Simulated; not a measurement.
# MoP₂: how the plane-wave cutoff moves the results

All numbers below come from an electronic-structure code, DFT PBE, scalar-relativistic, plane waves, PAW.

```
CELL_PARAMETERS angstrom
1.58170 -5.59848 0.00000
1.58170 5.59848 0.00000
0.00000 0.00000 4.99442
ATOMIC_POSITIONS crystal
Mo 0.90647 0.09353 0.49907
Mo 0.09353 0.90647 0.99907
P 0.56912 0.43088 0.38023
P 0.43088 0.56912 0.88023
P 0.29965 0.70035 0.19571
P 0.70035 0.29965 0.69571
```

| Item | Value |
| --- | --- |
| Γ-centred k-mesh | 12×12×8 |
| occupation rule | Gaussian smearing, 0.1 eV |
| spin treatment | unpolarised |
| valence charge of the PAW sets | Mo 14, P 5 |

The atoms are held and the plane-wave cutoff is swept. Energies are extrapolated to zero smearing and count from the reference run, 850 eV. The cell isn't necessarily relaxed at this level. Pressure is positive in compression and holds a correction for the finite cutoff (Pulay stress).

Times are rough; the reference took 99 s on 1 thread of Intel(R) Xeon(R) Processor @ 2.70GHz, on a shared host, peak memory 1.4 GiB.

(1) Tried: 150, 200, 250, 300, 350, 380, 420, 460, 520, 600, 700, 850 eV. From which plane-wave cutoff on does the energy per atom stay within 100, 10 and 1 meV of the reference?

Answers

(1) 300 for 100 meV, 350 for 10 meV, 420 for 1 meV. The reference itself isn't shown to be converged. At 350 eV, where the energy is within 10 meV, force components already agree to within 0.002 eV/Å, where the largest force is 0.320 eV/Å.

```csv
cutoff (eV),ΔE (meV/atom),P (GPa),largest change of a force component (eV/Å),plane waves at Γ,wall time (s)
150,7277,3.29,0.474,361,19
200,1552,-1.68,0.156,573,20
250,302,1.80,0.046,795,24
300,44.3,1.56,0.021,1061,30
350,5.56,1.35,0.002,1315,34
380,1.85,1.34,0.001,1463,35
420,0.74,1.33,0.001,1743,75
460,0.43,1.33,0.000,2003,43
520,0.18,1.32,0.000,2363,49
600,0.07,1.32,0.000,2955,60
700,0.03,1.32,0.000,3735,88
850,0.00,1.32,0.000,4987,99
```

1 further run of this set didn't finish or converge.